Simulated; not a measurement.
## Ni₃Ge: sound and stiffness along [100], [110] and [111]

Computed with DFT PBE, scalar-relativistic, plane waves, PAW. Cutoff 420 eV, 12×12×12 k-points (Γ-centred), Fermi-Dirac smearing of 0.15 eV. No spin polarisation.

Relaxed structure:
```cif
data_structure
_symmetry_space_group_name_H-M 'P 1'
_symmetry_Int_Tables_number 1
_cell_length_a 3.5804
_cell_length_b 3.5804
_cell_length_c 3.5804
_cell_angle_alpha 90.000
_cell_angle_beta 90.000
_cell_angle_gamma 90.000
_cell_volume 45.90
loop_
_atom_site_label
_atom_site_type_symbol
_atom_site_fract_x
_atom_site_fract_y
_atom_site_fract_z
_atom_site_occupancy
Ni1 Ni 0.50000 0.00000 0.50000 1
Ni2 Ni 0.00000 0.50000 0.50000 1
Ni3 Ni 0.50000 0.50000 0.00000 1
Ge1 Ge 0.00000 0.00000 0.00000 1
```

In a metal, frequencies and elastic constants depend on the k mesh and the smearing, soft modes and shear constants most. Spin polarisation was left out, and a magnetic state may lie lower.

With ions relaxed, on the cubic axes: C11 = 275.9, C12 = 143.9, C44 = 102.3 GPa. The density is 8.998 g/cm³.

Task: Is the crystal stable against strain, and how anisotropic is it?

Result: Born's conditions hold: C11 + 2C12 = 563.6, C11 − C12 = 132.0 and C44 = 102.3 GPa are all positive. B = (C11 + 2C12)/3 = 187.9 GPa. The two shear moduli are C44 and C′ = (C11 − C12)/2 = 66.0 GPa, so Zener's ratio is A = C44/C′ = 1.55: the tetragonal shear C′ is the soft one, as in many fcc and bcc metals and zincblende crystals. The Cauchy pressure C12 − C44 is 41.5 GPa; it would vanish for pair forces between atoms on inversion centres at zero pressure, and a positive value is usual with metallic or many-body binding, and where atoms off inversion centres relax under shear, which lowers C44.

Task: Give the sound speeds along the three symmetry directions.

Result: The Christoffel equation gives ρv² for each branch:
```tsv
direction	branch	ρv²	GPa	v (m/s)
[100]	L	C11	275.9	5537
[100]	T (×2)	C44	102.3	3373
[110]	L	(C11 + C12 + 2C44)/2	312.2	5891
[110]	T, u ∥ [001]	C44	102.3	3373
[110]	T, u ∥ [1-10]	(C11 − C12)/2	66.0	2708
[111]	L	(C11 + 2C12 + 4C44)/3	324.3	6004
[111]	T (×2)	(C11 − C12 + C44)/3	78.1	2947
```

Task: How does Young's modulus depend on direction?

Result: Inverting gives S11 = 5.642, S12 = -1.934, S44 = 9.770 TPa⁻¹. Along a unit vector (l, m, n), 1/E = S11 − 2(S11 − S12 − S44/2)(l²m² + m²n² + n²l²), where the last bracket is 0, 1/4 and 1/3 for [100], [110] and [111]: E = 177, 233 and 260 GPa. With A > 1 the body diagonal is stiffest. For a film on (001), the biaxial modulus is C11 + C12 − 2C12²/C11 = 270 GPa and the normal strain is −2C12/C11 = -1.04 times the in-plane one.

The anisotropy is moderate and comes from the contrast between the two shears. Stretching along [100] draws on the soft tetragonal shear C′, whereas stretching along [111] draws on C44, so Young's modulus rises from 177 to 260 GPa. The same soft shear gives the slowest wave, 2708 m/s along [110] with [1-10] polarisation. This follows from the fcc-like packing: nearest neighbours lie along the face diagonals, and a C44 shear changes the lengths of some of these bonds more effectively than a tetragonal shear does. Zener's ratio is nevertheless below the value for nearest-neighbour central forces alone, so longer-range or angular forces must contribute, probably including directional Ni d–Ge p bonding.

Every atom in this ordered structure sits on an inversion centre, so internal relaxation under homogeneous strain vanishes by symmetry and cannot explain the positive Cauchy pressure. That points instead to many-body metallic binding. The positive elastic constants establish stability only against small homogeneous strains, not against short-wavelength phonons or decomposition into other phases.

Wall time of the runs: PBE elastic-constant run (4 atoms), 29 s on 2 threads of Intel Xeon 6975P-C (Granite Rapids); PBE phonon run, 2.3 min on 2 threads of Arm Neoverse V2. Launch command: `dft run input.yaml --threads 2 --pin off --max-ram 7168MiB --backend cpu --events-out ev --progress --plain --runs-dir out`. This isn't a like-for-like benchmark. The hosts were shared, so the times are rough. The program was a development build.
